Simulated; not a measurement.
## Fe2O3 (Hematite): relaxation of cell and atoms with PBE+D3(BJ)

The system is Fe2O3 (Hematite).

```
Fe O
1.0
     2.51900    1.45435    4.59067
    -2.51900    1.45435    4.59067
     0.00000   -2.90869    4.59067
Fe O
4 6
Direct
  0.35530 0.35530 0.35530
  0.14470 0.14470 0.14470
  0.64470 0.64470 0.64470
  0.85530 0.85530 0.85530
  0.55590 0.25000 0.94410
  0.25000 0.94410 0.55590
  0.94410 0.55590 0.25000
  0.44410 0.75000 0.05590
  0.75000 0.05590 0.44410
  0.05590 0.44410 0.75000
```

| Property | Result |
| --- | --- |
| Program | unnamed code |
| Task | relaxation of cell and atoms |
| Functional | PBE |
| Dispersion | D3(BJ) |
| Potentials or basis | built-in PAW |
| Cutoff | 420 eV (not typed: the program's choice for these potentials) |
| k mesh | 7 × 7 × 7 |
| Occupations | fermi-dirac, width 0.05 eV |
| Spin | collinear spin, ferromagnetic start |
| Starting moments | [3.0, 3.0, 3.0, 3.0, 0.0, 0.0, 0.0, 0.0, 0.0, 0.0] μB |

The relaxed volume is 8.63 Å³/atom, the relaxed cell is a = 5.199 Å, b = 5.199 Å, c = 5.199 Å, α = 54.35°, β = 54.35°, γ = 54.35° and the space group after relaxing (to 0.05 Å) is R-3c (No. 167). The energy gained by relaxing is 137.7 meV/atom. The ionic steps are 12, the pressure after relaxing is 0.0 GPa and the band gap on the k mesh is none (metal or under the smearing width). The net moment is 4.00 μB per cell and the absolute moment is 4.08 μB per cell. The site moments are Fe +0.86; O +0.03 μB.

Step by step:
```tsv
step	energy change (eV)	largest force (eV/Å)	volume (Å³)
1	0.0000	0.8694	100.91
2	-0.2686	0.7744	99.11
3	-0.7095	1.4806	88.24
4	-1.1525	0.4818	91.15
5	-1.3008	0.5548	85.41
6	-1.4117	0.0755	86.59
7	-1.4132	0.0215	86.47
8	-1.4129	0.0087	86.54
9	-1.4131	0.0003	86.50
10	-1.3761	0.0018	86.50
11	-1.3778	0.0002	86.29
12	-1.3765	0.0002	86.29
```

Final structure:
```xyz
10
Lattice="2.3745 1.3709 4.4177 -2.3745 1.3709 4.4177 0.0000 -2.7419 4.4177" Properties=species:S:1:pos:R:3 pbc="T T T"
Fe    0.0000    0.0000    4.5785
Fe    0.0000    0.0000    2.0480
Fe    0.0000    0.0000    8.6745
Fe    0.0000    0.0000   11.2050
O     0.7450   -1.4516    7.7309
O    -1.6296    0.0806    7.7309
O     0.8846    1.3709    7.7309
O    -0.7450    1.4516    5.5221
O     1.6296   -0.0806    5.5221
O    -0.8846   -1.3709    5.5221
```

Levels at points of the mesh, in eV from the Fermi level:
Spin up:
| k point | band 48 | band 49 | band 50 | band 51 | band 52 | band 53 | band 54 | band 55 | band 56 | band 57 |
| --- | --- | --- | --- | --- | --- | --- | --- | --- | --- | --- |
| (0.00, 0.00, 0.00) | -1.50 | -1.03 | -0.59 | -0.54 | -0.54 | 0.48 | 0.48 | 0.63 | 0.63 | 2.31 |
Spin down:
```
           k point  band 44  band 45  band 46  band 47  band 48  band 49  band 50  band 51  band 52  band 53
(0.00, 0.00, 0.00)    -0.79    -0.79    -0.69    -0.69    -0.32     0.31     0.31     0.47     0.92     1.10
```

Run time: 3.3 min on 4 threads of Arm Neoverse V1, with other jobs on the host, peak memory 0.81 GiB.

Caveat: the plane-wave basis is chosen anew once the cell has moved, so the energies of steps on either side of that aren't comparable; the pressure holds a Pulay correction of +1.0 GPa for the finite cutoff; semilocal functionals often make such compounds metallic where correlation or magnetic order opens a gap, which also shifts bond lengths; only a ferromagnetic start was run, and an antiferromagnetic order may lie lower in energy; pairwise dispersion overbinds metals, which lowers pressure and volume. With open d or f shells a metallic result of PBE can be an artefact of self-interaction; +U or a hybrid may open a gap.
